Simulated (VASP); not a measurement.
A run of VASP 6.6.1:

File INCAR:

```
SYSTEM = BaO
ALGO     = Fast           ! electronic algorithm
EDIFF    = 1E-8           ! SCF threshold, eV
ENCUT    = 600            ! plane-wave cutoff, eV
GGA      = CA             ! functional
IBRION   = 8              ! ionic algorithm
ISIF     = 2              ! what is computed and relaxed
ISMEAR   = 0              ! smearing method
LASPH    = .TRUE.         ! aspherical terms in the spheres
LCHARG   = .FALSE.        ! write CHGCAR
LEPSILON = .TRUE.         ! dielectric tensor by DFPT
LREAL    = .FALSE.        ! projectors in reciprocal space
LWAVE    = .FALSE.        ! write WAVECAR
NELM     = 60             ! most SCF steps
NSW      = 1              ! ionic steps
PREC     = Accurate       ! precision mode
SIGMA    = 0.02           ! smearing width, eV
```

KPOINTS

```
k-points
0
G
  9 9 4
  0 0 0
```

Contents of POSCAR:

```
BaO
1.0
    3.7406700000      0.0000000000      0.0000000000
   -1.8703300000      3.2395100000      0.0000000000
    0.0000000000      0.0000000000      6.5194200000
Ba O
2 2
Direct
    0.3333300000      0.6666700000      0.2500000000
    0.6666700000      0.3333300000      0.7500000000
    0.0000000000      0.0000000000      0.5000000000
    0.0000000000      0.0000000000      1.0000000000
```

Potentials or basis: VASP PAW LDA potentials, release 64 (Ba_sv, O).

The run is started by

```console
$ cat potpaw_LDA.64/Ba_sv/POTCAR potpaw_LDA.64/O/POTCAR > POTCAR
$ mpirun -np 1 vasp_std > vasp.out
```

Hardware: 1 thread of Intel(R) Xeon(R) Platinum 8559C (Emerald Rapids), on a shared host.

**Question.** Estimate the wall time of this run.

**Answer.** It took 44 min on 1 thread of Intel(R) Xeon(R) Platinum 8559C (Emerald Rapids) (shared host), peak memory 0.81 GiB. Counts: scf iterations 236, k points 75.
